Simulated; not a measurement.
# InGa3N4: a relaxation

The task: find the equilibrium cell of InGa3N4.

Program: an electronic-structure code. Level of theory: DFT PBEsol, scalar-relativistic, plane waves, PAW. These are calculated values, not measurements.

Symmetry: P3m1, No. 156, trigonal system. Conventional cell: a = 3.306 Å, b = 3.306 Å, c = 10.825 Å, α = 90.00°, β = 90.00°, γ = 120.00°. In (site symmetry 3m) has 4 N at 2.10 to 2.20 Å as nearest neighbours. Ga (site symmetry 3m) is surrounded by 4 N at 1.94 to 2.01 Å. Ga (site symmetry 3m) is surrounded by 4 N at 1.97 to 2.01 Å. N (site symmetry 3m) has 1 Ga at 1.94 Å and 3 In at 2.10 Å as nearest neighbours. N (site symmetry 3m) is surrounded by 4 Ga at 1.97 to 2.01 Å. Around N (site symmetry 3m) lie 3 Ga at 2.01 Å and 1 In at 2.20 Å.

Coordinates:

```cif
data_structure
_symmetry_space_group_name_H-M 'P3m1'
_symmetry_Int_Tables_number 156
_cell_length_a 3.3056
_cell_length_b 3.3056
_cell_length_c 10.8252
_cell_angle_alpha 90.000
_cell_angle_beta 90.000
_cell_angle_gamma 120.000
_cell_volume 102.44
loop_
_atom_site_label
_atom_site_type_symbol
_atom_site_symmetry_multiplicity
_atom_site_Wyckoff_symbol
_atom_site_fract_x
_atom_site_fract_y
_atom_site_fract_z
_atom_site_occupancy
In1 In 1 a 0.00000 0.00000 0.99853 1
Ga1 Ga 1 c 0.66667 0.33333 0.25949 1
Ga2 Ga 1 c 0.66667 0.33333 0.73801 1
Ga3 Ga 1 a 0.00000 0.00000 0.49822 1
N1 N 1 c 0.66667 0.33333 0.07996 1
N2 N 1 c 0.66667 0.33333 0.55597 1
N3 N 1 a 0.00000 0.00000 0.31644 1
N4 N 1 a 0.00000 0.00000 0.79518 1
```

The structure comes from the Materials Project (structure only).

The structure above is the start of the run; the results belong to its end.

```
                                                               quantity                                                                        value
                                                           relaxed cell  a = 3.264 Å, b = 3.264 Å, c = 10.713 Å, α = 90.00°, β = 90.00°, γ = 120.00°
                                                   space group (0.01 Å)                                                               P3m1 (No. 156)
                                                                 volume                                                                12.36 Å³/atom
formation energy (elements from runs with the same settings, not shown)                                                                -0.38 eV/atom
                                                        gap on the mesh                                                                      0.68 eV
```

**Reading.** The cell shrank by 3.5 % in volume on relaxing.

These are semilocal Kohn-Sham gaps, which aren't the measured quantity. Such gaps usually fall short of the measured ones.

Q: Write the input and the launch command of the relaxation that these results rest on.

The input that was run (others would do too):

Contents of input.yaml:

```yaml
crystal:
  lattice:
    - [3.3056061984, 0.0, 0.0]
    - [-1.6528030992, 2.8627389427, 0.0]
    - [0.0, 0.0, 10.825164]
  atoms:
    - { symbol: In, position: [0.0, 0.0, 0.998534] }
    - { symbol: Ga, position: [0.66666667, 0.33333333, 0.259491] }
    - { symbol: Ga, position: [0.66666667, 0.33333333, 0.738009] }
    - { symbol: Ga, position: [0.0, 0.0, 0.498224] }
    - { symbol: "N", position: [0.66666667, 0.33333333, 0.079963] }
    - { symbol: "N", position: [0.66666667, 0.33333333, 0.555965] }
    - { symbol: "N", position: [0.0, 0.0, 0.316436] }
    - { symbol: "N", position: [0.0, 0.0, 0.795179] }
basis:
  ecutwfc: 420
kpoints:
  mp_grid: { grid: [12, 12, 4] }
hamiltonian:
  xc: pbesol
scf:
  occupations: { method: gaussian, width: 0.02 }
output:
  forces: true
  stress: true
  eigenvalues: true
relax:
  adjacent_minimum: "off"
  f_tol: 0.005
  max_steps: 80
  cell: { stress_tol: 0.05 }
```

Started as:

```sh
> dft run input.yaml --threads 4 --pin off --max-ram 9216MiB --backend cpu --events-out ev --progress --plain --runs-dir out
```

Wall times with 8 atoms in the input: PBEsol single point, 1.8 s; PBEsol cell relaxation, 57 s. They ran on 4 threads of Arm Neoverse V1. Each time covers all that its run computed. The hosts were shared, and the program was a development build.
